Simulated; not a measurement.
**Mg: what changed settings do**

All trials start from this input:

```yaml
crystal:
  lattice:
    - [-1.83599163, 1.83599163, 1.67940402]
    - [1.83599163, -1.83599163, 1.67940402]
    - [1.83599163, 1.83599163, -1.67940402]
  atoms:
    - { symbol: Mg, position: [0.0, 0.0, 0.0] }
basis:
  ecutwfc: 420
kpoints:
  mp_grid: { grid: [6, 6, 6] }
hamiltonian:
  xc: pbe
scf:
  occupations: { method: gaussian, width: 0.1 }
output:
  forces: true
  stress: true
  eigenvalues: true
```

Command:

```bash
dft run input.yaml --threads 1 --pin off --max-ram 1331MiB --backend cpu --events-out ev --progress --plain --runs-dir out
```

The run converges in 6 SCF iterations on 30 irreducible k-points: pressure 0.64 GPa, no gap.

These settings were drawn at random to show what each does; none of the numbers is a converged property of the crystal. Each trial's input is given as a difference from the reference's; energies are extrapolated to zero smearing where there is one, and pressure is positive in compression. Charged cells sit in a uniform background, and their pressures hang on that convention.

Trial 1:

```diff
 basis:
-  ecutwfc: 420
+  ecutwfc: "15 Ha"
 kpoints:
-  mp_grid: { grid: [6, 6, 6] }
+  mp_grid: { grid: [5, 1, 6] }
+  band_path: { path: [[0, 0, 0], [0.5, 0, 0], [0.5, 0.5, 0.5]], npoints: 4 }
 scf:
-  occupations: { method: gaussian, width: 0.1 }
+  occupations: { method: cold, width: 0.01 }
+  max_iter: 80
+  convergence: { dr2_threshold: "1e-9 eV" }
```

The run converges in 6 SCF iterations on 16 irreducible k-points: energy 2.07 eV per atom below the reference, pressure -7.76 GPa, no gap. It warns that the cutoff lies under the recommended one, 420 eV for these potentials; that the SCF threshold is loose for the stress; that the mesh lowers the symmetry.

Trial 2:

```diff
 kpoints:
-  mp_grid: { grid: [6, 6, 6] }
+  mp_grid: { grid: [2, 5, 1], shift: [0.5, 0.5, 0.5] }
```

The run converges in 6 SCF iterations on 5 irreducible k-points: energy 2.42 eV per atom above the reference, pressure 9.51 GPa, gap on the sampled k-points 0.85 eV (the reference is a metal, so it comes from the sampling or the changed settings). It warns that the mesh lowers the symmetry.

Trial 3:

```diff
 crystal:
+  symmetry: { tolerance: 0.01 }
 basis:
-  ecutwfc: 420
+  ecutwfc: 26.0
+  ecutrho_ratio: 100
 kpoints:
-  mp_grid: { grid: [6, 6, 6] }
+  mp_grid: { kspacing: 0.64 }
 hamiltonian:
-  xc: pbe
+  xc: revpbe
 scf:
+  max_iter: 75
```

The program refuses the input:

```text
Error: inconsistent input (basis.ecutwfc, kpoints): the smallest per-k basis holds n_pw = 4 plane waves (k-point 7, counted from 0 among those solved) but the deck needs at least 6 band(s) per channel, and no run solves more bands than the smallest per-k basis has plane waves …
```

Trial 4 (the one atom moved, which only shifts the crystal as a whole):

```diff
 crystal:
   atoms:
-    - { symbol: Mg, position: [0.0, 0.0, 0.0] }
+    - { symbol: Mg, position: [0.934, 0.995, 0.775] }
+total_charge: -0.5
 kpoints:
-  mp_grid: { grid: [6, 6, 6] }
+  mp_grid: { grid: [4, 4, 4] }
+magnetization:
+  spin_polarized: true
```

The run converges in 9 SCF iterations on 13 irreducible k-points: pressure -6.66 GPa (with the neutralising background of the charged cell), no gap, cell moment 0.00 μB. It warns that no starting moments were given.

Trial 5 (strained):

```diff
 crystal:
   lattice:
-    - [-1.83599163, 1.83599163, 1.67940402]
-    - [1.83599163, -1.83599163, 1.67940402]
-    - [1.83599163, 1.83599163, -1.67940402]
+    - [-1.8256422842, 1.8308930914, 1.6778451533]
+    - [1.8401328489, -1.7960946343, 1.6556437532]
+    - [1.8543451517, 1.8247975018, -1.6398020885]
+total_charge: 0.1
-basis:
-  ecutwfc: 420
+basis: {}
 kpoints:
-  mp_grid: { grid: [6, 6, 6] }
+  mp_grid: { grid: [2, 2, 2] }
+  band_path: { path: [[0, 0, 0], [0.5, 0, 0], [0.5, 0.5, 0.5]], npoints: 4 }
 scf:
-  occupations: { method: gaussian, width: 0.1 }
+  occupations: { method: gaussian, width: 0.051 }
+  algorithm: direct_min
+  max_iter: 56
```

The run converges in 4 SCF iterations on 8 irreducible k-points: pressure 5.97 GPa (with the neutralising background of the charged cell), no gap.

Trial 6:

```diff
-basis:
-  ecutwfc: 420
+basis: {}
 kpoints:
-  mp_grid: { grid: [6, 6, 6] }
+  mp_grid: { grid: [1, 5, 1] }
 hamiltonian:
-  xc: pbe
+  xc: rpbe
 scf:
+  max_iter: 60
```

The run converges in 6 SCF iterations on 3 irreducible k-points: pressure -16.76 GPa, gap on the sampled k-points 4.71 eV (the reference is a metal, so it comes from the sampling or the changed settings). It warns that the mesh lowers the symmetry.

Trial 7 (volume scaled):

```diff
 crystal:
   lattice:
-    - [-1.83599163, 1.83599163, 1.67940402]
-    - [1.83599163, -1.83599163, 1.67940402]
-    - [1.83599163, 1.83599163, -1.67940402]
+    - [-1.7600675383, 1.7600675383, 1.6099553239]
+    - [1.7600675383, -1.7600675383, 1.6099553239]
+    - [1.7600675383, 1.7600675383, -1.6099553239]
+total_charge: -1
 basis:
-  ecutwfc: 420
+  ecutwfc: 390
 kpoints:
-  mp_grid: { grid: [6, 6, 6] }
+  mp_grid: { grid: [4, 4, 4] }
 scf:
+  n_extra_bands: 12
+magnetization:
+  spin_polarized: true
```

The run converges in 10 SCF iterations on 13 irreducible k-points: pressure -12.80 GPa (with the neutralising background of the charged cell), no gap, cell moment 0.34 μB. It warns that the cutoff lies under the recommended one, 420 eV for these potentials; that no starting moments were given.

Trial 8:

```diff
 basis:
+  xc_grid: 3
 kpoints:
-  mp_grid: { grid: [6, 6, 6] }
+  mp_grid: { grid: [2.5, 2, 2] }
 scf:
+  max_iter: 71
```

The program refuses the input:

```text
Error: YAML parse error: error: line 12 column 21: invalid u32
```

Next try, with these keys changed back:

```diff
 kpoints:
-  mp_grid: { grid: [2.5, 2, 2] }
+  mp_grid: { grid: [6, 6, 6] }
```

The run converges in 6 SCF iterations on 30 irreducible k-points: the reference's energy to 0.01 meV per atom, pressure 0.64 GPa, no gap.

Trial 9 (strained):

```diff
 crystal:
   lattice:
-    - [-1.83599163, 1.83599163, 1.67940402]
-    - [1.83599163, -1.83599163, 1.67940402]
-    - [1.83599163, 1.83599163, -1.67940402]
+    - [-1.7775021646, 2.0587009673, 1.8090088051]
+    - [1.8080418347, -1.787458659, 1.5458630558]
+    - [1.7736042073, 1.7835607017, -1.5124758673]
 basis:
-  ecutwfc: 420
+  ecutwfc: 190
 scf:
-  occupations: { method: gaussian, width: 0.1 }
+  occupations: { method: fermi_dirac }
+  max_iter: 80
+  convergence: { dr2_threshold: "1e-10 eV" }
```

The run converges in 6 SCF iterations on 112 irreducible k-points: energy 2.78 eV per atom above the reference, pressure 0.72 GPa (unreliable at so low a cutoff), no gap. It warns that the cutoff lies under the recommended one, 420 eV for these potentials.

Trial 10:

```diff
-basis:
-  ecutwfc: 420
+basis: {}
 scf:
+  convergence: { dr2_threshold: "1e-3 eV" }
```

The run converges in 6 SCF iterations on 30 irreducible k-points: the reference's energy to 0.01 meV per atom, pressure 0.64 GPa, no gap. It warns that the SCF threshold is loose for the forces; that the SCF threshold is loose for the stress.

Wall times, where recorded: RPBE single point, 1.2 s; PBE single point (9 runs), 0.94 to 3.4 s each. They ran on one thread of Arm Neoverse N1 (where recorded). The times give a sense of scale, and aren't a controlled comparison. Some hosts were shared, so the times are rough. The program was a development build.
